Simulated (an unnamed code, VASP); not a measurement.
## Two plane-wave programs on HgSe

The input INCAR:

```
SYSTEM = HgSe
PREC = Accurate
ENCUT = 520
EDIFF = 1E-6
ISMEAR = 0
SIGMA = 0.1
LREAL = .False.
LASPH = .True.
NELM = 60
ALGO = Fast
ISIF = 2
LWAVE = .False.
LCHARG = .False.
GGA = PE
NBANDS = 26
```

Contents of KPOINTS:

```
regular mesh
0
Gamma
  6 6 4
  0 0 0
```

File POSCAR:

```
HgSe
1.0
    4.2922155102      0.0000000000      0.0000000000
   -2.1461077551      3.7171676704      0.0000000000
    0.0000000000      0.0000000000      6.9309603794
Hg Se
2 2
Direct
    0.6666666700      0.3333333300      0.4983122400
    0.3333333300      0.6666666700      0.9983122400
    0.6666666700      0.3333333300      0.8766877600
    0.3333333300      0.6666666700      0.3766877600
```

Input for the unnamed code:

```yaml
crystal:
  lattice:
    - [4.2922155102, 0.0, 0.0]
    - [-2.1461077551, 3.7171676704, 0.0]
    - [0.0, 0.0, 6.9309603794]
  atoms:
    - { symbol: Hg, position: [0.66666667, 0.33333333, 0.49831224] }
    - { symbol: Hg, position: [0.33333333, 0.66666667, 0.99831224] }
    - { symbol: Se, position: [0.66666667, 0.33333333, 0.87668776] }
    - { symbol: Se, position: [0.33333333, 0.66666667, 0.37668776] }
basis:
  ecutwfc: 420
kpoints:
  mp_grid: { grid: [6, 6, 4] }
hamiltonian:
  xc: pbe
scf:
  occupations: { method: gaussian, width: 0.1 }
output:
  forces: true
  stress: true
  eigenvalues: true
```

Alike in both runs: task single point; functional PBE; k mesh 6 × 6 × 4; occupations gaussian, width 0.1 eV; no spin polarisation.

```csv
,VASP,unnamed code
version,VASP 6.6.1,unnamed code
potentials or method,"VASP PAW PBE potentials, release 64 (Hg, Se)","scalar-relativistic, plane waves, PAW"
plane-wave cutoff (eV),520,420
valence electrons in the cell,36,72
```

```csv
,VASP,unnamed code,unnamed code less VASP
gap on the k mesh at the Fermi level (eV),none,none,-
pressure (GPa),6.1,5.8,-0.33
largest component of the traceless stress (GPa),0.42,0.41,-0.004
rms of the force components (eV/Å),0.005,0.005,+0.0004
```

Atom by atom the forces differ by 0.000 eV/Å (rms over components). A gap of «none» marks a metal or a gap that the smearing closes. The two sets of potentials don't hold the same shells in valence.

Spin-orbit coupling is left out, which matters for the levels of Hg.

How long it took:

|  | unnamed code | VASP |
| --- | --- | --- |
| wall time | 3.9 s | not given |
| run on | 1 thread | 1 core |
| processor | not recorded | Intel Xeon Platinum 8375C (Ice Lake) |
| launch command | `dft run input.yaml --threads 1 --pin off --max-ram 1331MiB --backend cpu --events-out ev --progress --plain --runs-dir out` | `mpirun -np 1 vasp_std > vasp.out` |

Each time is that of a single run on a host shared with other jobs, which can slow it. A run may also have computed things that aren't shown. The unnamed code was a development build.
